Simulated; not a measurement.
HBr

The computed numbers are results of PBE, scalar-relativistic (no spin polarisation) in a plane-wave PAW code at 420 eV, Γ-centred 10×10×10 mesh, 0.05 eV Gaussian smearing; PAW files: the program's generated set soft_2.

```
CELL_PARAMETERS angstrom
0.00000 2.44030 2.44030
2.44030 0.00000 2.44030
2.44030 2.44030 0.00000
ATOMIC_POSITIONS crystal
H 0.00000 0.00000 0.00000
Br 0.50000 0.50000 0.50000
```

The chain of runs began from a cell as deposited in COD, expanded in volume.

The run above is the reference. The same cell was run again with other input settings; several of them aren't fit for production, so the rows show the settings' effect and aren't properties of the material.

```tsv
keys changed	outcome	ΔE (meV/atom)	P (GPa)	gap on the mesh (eV)	cell moment (μB)	largest force component (eV/Å)	SCF iterations	rough core-seconds	new warnings
none (reference)	converged	0.0	0.0	metal	–	0.000	–	–	–
scf.occupations.method: "gaussian" → "cold"; scf.occupations.width: 0.05 → 0.15; scf.convergence.dr2_threshold: 1e-08; accuracy: "low"	converged	-0.3	0.0	metal	–	0.000	6	1.1	stress scf threshold loose
scf.lower_state_search: "off"; hamiltonian.pseudopotentials: {"kind": "nc"}	converged	–	0.2	metal	–	0.000	6	0.6	cutoff below recommended
basis.ecutwfc: 420 → "18.4 Ry"; scf.mixing.preconditioner: "none"	converged	108.8	0.1	metal	–	0.000	6	0.5	cutoff below recommended
basis.ecutwfc: 420 → "350 eV"; scf.mixing.preconditioner: "none"; scf.convergence.dr2_threshold: 1e-08	converged	2.7	0.0	metal	–	0.000	6	0.7	cutoff below recommended; stress scf threshold loose
scf.occupations.width: 0.05 → null; scf.occupations.method: "gaussian" → "tetrahedron_uncorrected"; scf.mixing.algorithm: "anderson"; scf.mixing.beta: 0.9; scf.mixing.ndim: 4	converged	9.7	0.1	metal	–	0.000	5	0.8	band table not solved further
scf.n_extra_bands: 8	converged	0.0	0.0	metal	–	0.000	6	1.2	–
scf.occupations.width: 0.05 → null; scf.occupations.method: "gaussian" → "tetrahedron"	converged	0.1	0.0	metal	–	0.000	5	0.8	band table not solved further; tetrahedron derivatives may miss energy slope
```

ΔE is the energy with the smearing extrapolated to zero. It is left out where the change alters the Hamiltonian or the spin treatment. The varied runs start from atomic densities (corrected by the program's trained start where that serves), with the default search for lower states unless a row changes it.

Task: What happens with these changes: hamiltonian.xc: "pbe" → "r2scan"?

Result: outcome converged, P (GPa) -0.3, gap on the mesh (eV) metal, largest force component (eV/Å) 0.000, SCF iterations 6, rough core-seconds 1.6, new warnings cutoff below recommended.

Task: What happens with these changes: scf.n_extra_bands: 16; scf.occupations.method: "gaussian" → "methfessel_paxton"; scf.occupations.width: 0.05 → 0.15; scf.initial_density.chi_scale: 0.0?

Result: outcome converged, ΔE (meV/atom) -0.2, P (GPa) 0.0, gap on the mesh (eV) metal, largest force component (eV/Å) 0.000, SCF iterations 6, rough core-seconds 1.5.

Other pseudopotential files need their own cutoff; where it is too low, pressure and moments show the cutoff and not the files.

Hardware used for the timed runs behind this: 2 threads of Arm Neoverse V2. The hosts were shared, and the program was a development build.
